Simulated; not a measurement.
## Competing spin states in RbCr5S8

```
Rb Cr S
1.0
     8.91750   -1.72600    0.00000
     8.91750    1.72600    0.00000
    -2.20186    0.00000    8.36920
Rb Cr S
1 5 8
Direct
  0.50000 0.50000 0.50000
  0.29490 0.29490 0.66460
  0.70510 0.70510 0.33540
  0.34220 0.34220 0.01770
  0.65780 0.65780 0.98230
  0.00000 0.00000 0.00000
  0.23910 0.23910 0.15490
  0.76090 0.76090 0.84510
  0.16950 0.16950 0.48690
  0.83050 0.83050 0.51310
  0.08690 0.08690 0.82760
  0.91310 0.91310 0.17240
  0.57520 0.57520 0.15620
  0.42480 0.42480 0.84380
```

All energies were calculated with an electronic-structure code (r2SCAN; 500 eV; 6×6×3 Γ-centred mesh; fermi-dirac occupations of width 0.050 eV). The atoms are fixed and numbered as listed; spin is collinear, without spin-orbit coupling.

Different starts of the self-consistent cycle ended in different solutions. Their moments in μB:

```csv
state,Cr2,Cr3,Cr4,Cr5,Cr6,other atoms together,size of the net moment a cell
A,2.72,2.70,2.66,-2.66,-2.66,-0.13,3.00
B,-2.68,-2.68,2.67,2.67,2.72,-0.05,3.00
C,0.00,0.00,0.00,0.00,0.00,0.00,0.00
D,2.67,-2.62,2.66,2.63,-2.61,-0.10,3.00
E,2.76,2.76,2.73,2.73,2.74,-0.49,15.00
F,2.69,2.69,-2.61,-2.61,2.63,-0.12,3.00
```

Site moments are taken in small spheres that don't touch (radius about 0.4 of the atom's shortest bond), so those of the magnetic atoms read low, and they needn't add up to the net moment. State C was run without spin polarisation.

Q: What is the order in energy at zero smearing?

A: State F (antiparallel, not compensated) is lowest; D (antiparallel, not compensated) lies 4.2 meV above it, A (antiparallel, not compensated) lies 4.4 meV above it, B (antiparallel, not compensated) lies 4.8 meV above it, E (parallel moments) lies 9.5 meV above it, C (without moments) lies 642 meV above it, all counted an atom of the cell.

Q: Which states have a gap on the mesh, and what pressure does each exert on this cell?

A: A: gap 1.21 eV, 1.6 GPa; B: gap 0.93 eV, 1.7 GPa; C: no gap, -9.2 GPa; D: gap 1.00 eV, 1.3 GPa; E: gap 0.80 eV, 2.2 GPa; F: gap 0.98 eV, 1.3 GPa (positive in compression). Moments take up room: without them the pressure is lower, so that state wants a smaller cell.

Q: What does magnetism gain here?

A: 642 meV an atom of the cell, or 1797 meV for each Cr atom, against state C, which has none. A run without spin would miss this and give wrong energies and forces. That state isn't the paramagnet, which keeps its moments, so this is no ordering energy.

Of 5 runs begun from atoms with typed moments, each in a different pattern, 1 ended in state F: one start isn't enough to call a state the ground state.

The cell is that of a Crystallography Open Database entry, unchanged.

Caveats: only orders that fit this cell and collinear spins were tried, so the true order may need a larger cell or canted moments; atoms and cell are not relaxed, and each state would relax in its own way; semilocal functionals without U often misplace the states of 3d oxides, halides and chalcogenides; the k mesh is coarse, so differences of a few meV are uncertain where a state is a metal; one start a pattern, so a lower state of the same pattern may exist.
